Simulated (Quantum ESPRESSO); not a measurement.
# GaSe under changes of volume

One of the cells (24.130 Å³/atom); the others are scaled copies at fixed shape and fractional positions:

```
CELL_PARAMETERS angstrom
3.74200 0.00000 0.00000
-1.87100 3.24067 0.00000
0.00000 0.00000 15.91900
ATOMIC_POSITIONS crystal
Se 0.66667 0.33333 0.40000
Se 0.33333 0.66667 0.90000
Se 0.66667 0.33333 0.10000
Se 0.33333 0.66667 0.60000
Ga 0.66667 0.33333 0.82300
Ga 0.33333 0.66667 0.32300
Ga 0.66667 0.33333 0.67700
Ga 0.33333 0.66667 0.17700
```

```yaml
Program: Quantum ESPRESSO 7.5
Functional: LDA
Potentials_or_basis: GBRV 1.5 LDA
Cutoff: 762 eV
Density_cutoff: 6095 eV
k_mesh: 6 × 6 × 1
Occupations: fermi-dirac, width 0.05 eV
Spin: no spin polarisation
```

```tsv
volume (Å³/atom)	energy over the lowest point (meV/atom)	pressure (GPa)	gap on the mesh (eV)
22.683	?	?	?
23.165	0.63	0.9	1.10
23.648	0.00	-0.5	1.05
24.130	3.26	-1.7	0.96
24.613	10.02	-2.8	0.88
25.096	19.88	-3.8	0.80
25.578	32.50	-4.7	0.73
```

Task: What does the run at 22.683 Å³/atom give?

Result: Energy over the lowest point 5.66 meV/atom; pressure 2.4 GPa; gap on the mesh 1.04 eV.

Worked out: A Birch-Murnaghan fit of order 3 (a polynomial in V^(-2/3)) to the other rows has its minimum at 23.48 Å³/atom with B0 = V·E''(V) = 65 GPa and B' = 4.5 at fixed shape and positions, which overstates the stiffness. It gives 5.62 meV/atom at 22.683 Å³/atom, against the run's 5.66, and -dE/dV = 2.4 GPa, against 2.4. A parabola through the other rows of the gap, of slope -3.18 eV per unit of ln V there, extrapolates to 1.18 eV, against the run's 1.04.

Energies are extrapolated to zero smearing.

Caveats: an odd mesh through Γ misses points on the zone boundary, where band edges often lie. Spin-orbit coupling on Ga, Se is left out.

Time and hardware: 7 timed runs behind this (LDA single point; inputs of 8 atoms) needed 68 to 85 s of wall time each (median 79 s), on 2 MPI ranks of Intel Xeon 6975P-C (Granite Rapids). Launch command: `OMP_NUM_THREADS=1 mpirun -n 2 pw.x -nk 2 -in pw.in > pw.out`. The hosts were shared with other jobs, which can slow a run.
